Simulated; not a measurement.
**ZrO2 with carbon replacing Zr: do the settings matter for the field gradients?**

Cell: a supercell of ZrO2 (fluorite type, Fm-3m) built from an entry of the Crystallography Open Database (COD) (the entry's cell lengths or inner coordinates differ somewhat from later room-temperature determinations), with all atoms left at the host's positions.

```cif
data_Zr7CO16
_symmetry_space_group_name_H-M 'Fm-3m'
_symmetry_Int_Tables_number 225
_cell_length_a 10.1400
_cell_length_b 10.1400
_cell_length_c 10.1400
_cell_angle_alpha 90.000
_cell_angle_beta 90.000
_cell_angle_gamma 90.000
loop_
_atom_site_label
_atom_site_type_symbol
_atom_site_symmetry_multiplicity
_atom_site_Wyckoff_symbol
_atom_site_fract_x
_atom_site_fract_y
_atom_site_fract_z
C C 4 a 0.0000 0.0000 0.0000
Zr2 Zr 24 d 0.2500 0.2500 0.0000
Zr8 Zr 4 b 0.5000 0.5000 0.5000
O9 O 32 f 0.1250 0.1250 0.1250
O12 O 32 f 0.6250 0.3750 0.3750
```

One atom of each set is listed; the run and its k-mesh use a cell of 24 atoms with edges of 7.17, 7.17, 7.17 Å.

Reference run. Method: Kohn–Sham DFT, PBE, plane waves and PAW, scalar-relativistic, 420 eV cutoff, Γ-centred 3×3×3 k-points, Fermi–Dirac smearing 0.01 eV.

(1) The input is changed as follows: `kpoints.mp_grid.shift`: not typed → [0.5, 0.5, 0.5]. What happens to V_zz (10²¹ V/m²) and η?

## Answers

(1) 

```tsv
site	V_zz reference	η reference	V_zz changed	η changed
C	0.00	–	-0.012	0.00
Zr2	-2.34	0.48	-2.23	0.42
Zr4	-2.34	0.48	-2.28	0.42
Zr8	0.00	–	0.37	0.00
O9	5.06	0.00	5.53	0.00
O10	5.06	0.00	5.74	0.02
O12	1.06	0.00	1.28	0.01
O16	1.06	0.00	1.58	0.00
```

The largest change of V_zz is on O10, from 5.06 to 5.74. In per cent, |V_zz| changes by -5 to -2 on Zr, +9 to +13 on O (all sites that start above 2). That the mesh alone moves the values this far shows that they aren't yet converged in k-points. Symmetry makes η zero on O10, O12; the changed mesh lacks the crystal's symmetry, and the η that it gives there is an artefact. SCF iterations: 8 and 10. New warnings: symmetry narrowed by mesh.

On the reference run: The run isn't spin-polarised, and a state with spin may lie lower. The defect repeats with the cell of 24 atoms, so it feels its images: sites between two images don't show the values beside a lone defect, and zeros or small values of η there can come from the images' arrangement. This high-symmetry form of ZrO2 is unstable when cold, to shifts of the oxygen columns, towards the tetragonal form. The symmetry of the cell holds that distortion back, wholly or in part, and it would change the field gradients, the more the larger the distortion. The defect cell has no gap above 0.1 eV on its mesh, so the values can hang on the smearing and the k-mesh. Without spin–orbit coupling (the program notes it for Zr) the gradients can shift by some per cent, and by up to a factor of two, as the program warns. The neighbours have not yet relaxed around the defect (largest force 0.39 eV/Å), so a real crystal will differ.

Of two timed runs behind this (inputs of 24 atoms), the shorter took 8.4 s of wall time and the longer 13 s, on one thread of Intel Xeon 6975P-C (Granite Rapids). Launch command: `dft run input.yaml --threads 1 --pin off --max-ram 3072MiB --backend cpu --events-out ev --progress --plain --runs-dir out`. The machines were shared, and the program was a development build.
